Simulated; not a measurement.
This script for a charge-density difference against the sublattices of NbRu, space group P4/mmm with the program's Python interface holds a mistake.

Script `run_drho.py`:
```python
"""Density of NbRu less that of its sublattices."""

import dft as az
import numpy as np

vectors0 = np.array([
    [3.0, 0.0, 0.0],
    [0.0, 3.0, 0.0],
    [0.0, 0.0, 3.38],
])
sites = [
    ("Nb", (0.0, 0.0, 0.0)),
    ("Ru", (0.5, 0.5, 0.5)),
]


def build(cell):
    crystal = az.Crystal(lattice=az.Lattice.of(cell))
    for symbol, position in sites:
        crystal = crystal.atom(symbol, position)
    return crystal

# one cutoff and one grid for all runs, so that the fields can be subtracted
def solve(crystal):
    return (
        crystal.calculation()
        .functional("lda")
        .occupations(az.OccupationsMethod.FERMI_DIRAC, width=0.1)
        .scf(max_iterations=4)
        .basis(460, grid_basis="typed")
        .kpoints(8, 8, 7)
        .density()
        .run(threads=1)
    )


whole = solve(build(vectors0))
difference = whole.density().channels[0].density_e_per_ang3.copy()
binding = whole.report["free_energy_ev"]
for element in ["Nb", "Ru"]:
    part = az.Crystal(lattice=az.Lattice.of(vectors0))
    for symbol, position in sites:
        if symbol == element:
            part = part.atom(symbol, position)
    alone = solve(part)
    difference -= alone.density().channels[0].density_e_per_ang3
    binding -= alone.report["free_energy_ev"]
    print(f"{element} sublattice: {alone.report['n_electrons']:g} electrons, {alone.report['n_iterations']} iterations")

voxel = abs(np.linalg.det(vectors0)) / difference.size
print(f"energy of the crystal less its unpolarised sublattices: {binding / len(sites):.4f} eV/atom")
print(f"net charge of the difference {difference.sum() * voxel:.5f} e, charge moved {0.5 * np.abs(difference).sum() * voxel:.3f} e")
print(f"extremes {difference.min():.4f} and {difference.max():.4f} e/A^3")
for (symbol, position) in sites:
    index = tuple(int(round(p * n)) % n for p, n in zip(position, difference.shape))
    print(f"  change of the pseudo-density at the grid point nearest {symbol}: {difference[index]:+.4f} e/A^3")
profile = difference.mean(axis=(0, 1))
print("planar mean along the third vector:", np.round(profile[:: max(len(profile) // 12, 1)], 4))
```

Output of `python run_drho.py`:
```text
Traceback (most recent call last):
  File "run_drho.py", line 37, in <module>
    whole = solve(build(vectors0))
  File "run_drho.py", line 33, in solve
    .run(threads=1)
     ~~~^^^^^^^^^^^
  ...
dft.NonConvergedError: did not converge after 4 iterations: dr2 = 1.28e-5 (threshold 1.00e-7), under the density mixer `msr1`, which `scf.mixing.algorithm: auto` chose by the deck's other keys (type `scf.mixing.algorithm: msr1` to keep it); raise `scf.max_iter`, which need not help a stalled SCF, or adjust the mixing (`scf.mixing`) or, under a smearing, its width (`scf.occupations.width`, in either direction: another width is another result); this SCF holds its density and magnetisation to the symmetry operations that it keeps, and cannot end on a state that breaks one of them: if the state sought breaks one, re-run with `crystal.symmetry.detect: false`, without `crystal.symmetry.time_reversal: true`, on a non-collinear deck whose state breaks time reversal, with `crystal.symmetry.time_reversal: false` beside it (there exact exchange or a DFT+U term alone can polarise the run; a magnetic state wants starting moments), where the deck allows it (that run may end on another state, and need not converge either) — the other mixer that `auto` picks from is left to try (`scf.mixing.algorithm: broyden`); it can need more iterations, either can converge an SCF that the other leaves [...]
```
(Library frames cut from the traceback.)

Why does it end like this?

The fault: the SCF is allowed too few iterations. The change:

```diff
--- before
+++ after
@@ -28,3 +28,2 @@
         .occupations(az.OccupationsMethod.FERMI_DIRAC, width=0.1)
-        .scf(max_iterations=4)
         .basis(460, grid_basis="typed")
```

After the fix:

`python run_drho.py` gives:
```text
Nb sublattice: 13 electrons, 7 iterations
Ru sublattice: 16 electrons, 6 iterations
energy of the crystal less its unpolarised sublattices: -3.5689 eV/atom
net charge of the difference 0.00000 e, charge moved 0.581 e
extremes -0.3350 and 0.1171 e/A^3
  change of the pseudo-density at the grid point nearest Nb: -0.0053 e/A^3
  change of the pseudo-density at the grid point nearest Ru: -0.0219 e/A^3
planar mean along the third vector: [-0.0525 -0.0138  0.0222  0.0273  0.0141 -0.0078 -0.0316 -0.0078  0.0141
  0.0273  0.0222 -0.0138]
```

Caveats:
- Spin is left out of this run.
- For a metal this k-point mesh is coarse: on a finer one energies can move by several to tens of meV an atom and pressures by half a GPa or more, differences at one mesh by less.
- The fields are valence quantities on the plane-wave grid; their values near the nuclei depend on the potentials.
- The starting cell is as deposited in a crystallographic database; the results hold for this polymorph, which needn't be the stable one.
- Charge moved counts every rearrangement, bonding and polarisation too, and is no transfer between atoms; the bare sublattices are artificial references. Values near the nuclei depend on the potentials.
- Run time: 4.7 s on 1 thread of Arm Neoverse V1, on a shared host, peak memory 0.38 GiB.

(Lines on the test bed's own set-up are left out of the output.)
